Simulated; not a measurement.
Calculated ¹¹⁹Sn Mössbauer parameters for SrCa3Sn4O12

Cell: a computed structure from the Materials Project (it need not be an observed phase), atoms as given.

```cif
data_SrCa3Sn4O12
_symmetry_space_group_name_H-M 'Pm'
_symmetry_Int_Tables_number 6
_cell_length_a 5.6383
_cell_length_b 8.0507
_cell_length_c 5.7684
_cell_angle_alpha 90.000
_cell_angle_beta 90.026
_cell_angle_gamma 90.000
loop_
_atom_site_label
_atom_site_type_symbol
_atom_site_symmetry_multiplicity
_atom_site_Wyckoff_symbol
_atom_site_fract_x
_atom_site_fract_y
_atom_site_fract_z
Sr Sr 1 a 0.4891 0.0000 0.5422
Ca2 Ca 1 a 0.0135 0.0000 0.0503
Ca3 Ca 1 b 0.5106 0.5000 0.4478
Ca4 Ca 1 b 0.9906 0.5000 0.9526
Sn5 Sn 2 c 0.4996 0.2522 0.9987
Sn6 Sn 2 c 0.0003 0.7473 0.4999
O9 O 1 a 0.6026 0.0000 0.9780
O10 O 1 a 0.9188 0.0000 0.4600
O11 O 1 b 0.3979 0.5000 0.0373
O12 O 1 b 0.1041 0.5000 0.5423
O13 O 2 c 0.1953 0.1993 0.8012
O14 O 2 c 0.2949 0.7944 0.2915
O15 O 2 c 0.7986 0.6946 0.2032
O16 O 2 c 0.6977 0.3047 0.7003
```

One atom of each set is listed.

Method: Kohn–Sham DFT, r2SCAN, plane waves and PAW, scalar-relativistic, 500 eV cutoff, Γ-centred 4×3×4 k-points, Fermi–Dirac smearing 0.02 eV.

Isomer shifts (against SnO₂) follow from the electron density at the nucleus, δ = α(ρ − ρ₀), with α = 0.093 mm s⁻¹ a₀³ and ρ₀ = 183072.84 a₀⁻³ from a line fitted to 8 measured compounds at this level of theory (rms miss 0.14 mm/s). ΔE_Q = ½eQV_zz(1 + η²/3)^½ with Q = -0.132 b for the 23.9 keV state.

(1) Give the isomer shift and quadrupole splitting of each Sn site.

Answers

(1) 

```
site  atoms         first shell  ρ − ρ₀ (a₀⁻³)  δ (mm/s)  ΔE_Q (mm/s)     η
 Sn5      2  6 O at 2.08–2.11 Å            1.3      0.12        -0.14  0.80
 Sn6      2  6 O at 2.09–2.10 Å            1.2      0.11         0.15  0.73
```

The shifts of Sn5, Sn6 are typical of Sn(IV) in an ionic setting.

At this cell the r2SCAN pressure is -6 GPa, so with r2SCAN the cell would shrink if it were relaxed. The entry's cell may itself be off. Without spin–orbit coupling (the program notes it for Sn) the gradients can shift by some per cent, and by up to a factor of two, as the program warns. With these PAW files V_zz is typically within 2 to 3 % of all-electron values, but misses above 10 % occur on Sn.

The run took 2.1 min of wall time (2.1 min of CPU time) and 1.2 GiB at its peak, on 1 thread of Intel Xeon Platinum 8375C CPU @ 2.90GHz (Ice Lake) (x86_64; 16 cores open to the job, memory cap 2.5 GiB, no GPU), a shared host with a load of 0.5 a core.
